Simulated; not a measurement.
The system is PdPt.

```xyz
2
Lattice="1.3834 0.7987 4.5604 -1.3834 0.7987 4.5604 0.0000 -1.5974 4.5604" Properties=species:S:1:pos:R:3 pbc="T T T"
Pt    0.0000    0.0000    6.8406
Pd    0.0000    0.0000    0.0000
```

The cell comes from a database or a generator and needn't be the stable form of this composition.

```yaml
Program: an electronic-structure code
Task: relaxation of cell and atoms
Functional: PBEsol
Potentials_or_basis: built-in PAW
Cutoff: "420 eV (not typed: the program's choice for these potentials)"
k_mesh: 11 × 11 × 11
Occupations: fermi-dirac, width 0.05 eV
Spin: no spin polarisation
```

At the start: volume 15.12 Å³/atom.

Question: Where does the relaxation end?

Answer: It ends after 5 steps and the volume is 14.74 Å³/atom (-2.5 %); space group R-3m (No. 166, to 0.05 Å).

The path:
```csv
step,energy change (eV),largest force (eV/Å),volume (Å³)
1,0.0000,0.0000,30.23
2,-0.0151,0.0000,29.53
3,-0.0153,0.0000,29.47
4,-0.0153,0.0000,29.48
5,-0.0150,0.0000,29.48
```

Final structure:
```yaml
crystal:
  lattice:
    - [1.37638, 0.79465, 4.49185]
    - [-1.37638, 0.79465, 4.49185]
    - [0.00000, -1.58930, 4.49185]
  atoms:
    - { symbol: Pt, position: [0.50000, 0.50000, 0.50000] }
    - { symbol: Pd, position: [0.00000, 0.00000, 0.00000] }
```

Caveat: the plane-wave basis is chosen anew once the cell has moved, so the energies of steps on either side of that aren't comparable; the PAW data sets come from PBE, with cores solved anew for the run's functional, which leaves a small shift of forces and pressure.

Time and hardware: the PBEsol cell relaxation behind this (2 atoms in its input) took 15 s of wall time on 2 threads of Arm Neoverse V2, with a peak memory of 0.38 GiB. Launch command: `dft run input.yaml --threads 2 --pin off --max-ram 5632MiB --backend cpu --events-out ev --progress --plain --runs-dir out`. The host was shared with other jobs. The program was a development build.
